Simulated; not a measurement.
CaGe2Pd2:

```
CELL_PARAMETERS angstrom
-2.15458 2.15458 5.05605
2.15458 -2.15458 5.05605
2.15458 2.15458 -5.05605
ATOMIC_POSITIONS crystal
Pd 0.25000 0.75000 0.50000
Pd 0.75000 0.25000 0.50000
Ge 0.62379 0.62379 0.00000
Ge 0.37621 0.37621 0.00000
Ca 0.00000 0.00000 0.00000
```

The cell is a database's computed one.

| Item | Value |
| --- | --- |
| Program | unnamed code |
| Task | relaxation of cell and atoms |
| Functional | PBEsol |
| Dispersion | D4 |
| Potentials or basis | built-in PAW |
| Cutoff | 420 eV (not typed: the program's choice for these potentials) |
| k mesh | 9 × 9 × 9 |
| Occupations | fermi-dirac, width 0.05 eV |
| Spin | no spin polarisation |

At the start: volume 18.78 Å³/atom.

Question: Where does the relaxation end?

Answer: It ends after 6 steps and the volume is 18.05 Å³/atom (-3.9 %); space group I4/mmm (No. 139, to 0.05 Å).

Step by step:
```
step  energy change (eV)  largest force (eV/Å)  volume (Å³)
   1              0.0000                0.1365        93.89
   2             -0.0423                0.1207        89.97
   3             -0.0444                0.0384        90.35
   4             -0.0450                0.0057        90.28
   5             -0.0450                0.0062        90.26
   6             -0.0442                0.0063        90.26
```

Final structure:
```
Pd Ge Ca
1.0
    -2.11062    2.11062    5.06562
     2.11062   -2.11062    5.06562
     2.11062    2.11062   -5.06562
Pd Ge Ca
2 2 1
Cartesian
  2.1106 0.0000 2.5328
  0.0000 2.1106 2.5328
  0.0000 0.0000 6.3001
  0.0000 0.0000 3.8312
  0.0000 0.0000 0.0000
```

Caveat: the plane-wave basis is chosen anew once the cell has moved, so the energies of steps on either side of that aren't comparable; the PAW data sets come from PBE, with cores solved anew for the run's functional, which leaves a small shift of forces and pressure.

The PBEsol+D4 cell relaxation behind this (5 atoms in its input) took 41 s (wall time) on 2 threads of Intel Xeon Platinum 8175M (Skylake/Cascade Lake), with a peak memory of 0.64 GiB. Launch command: `dft run input.yaml --threads 2 --pin off --max-ram 5632MiB --backend cpu --events-out ev --progress --plain --runs-dir out`. The host was shared, so the time is rough. The program was a development build.
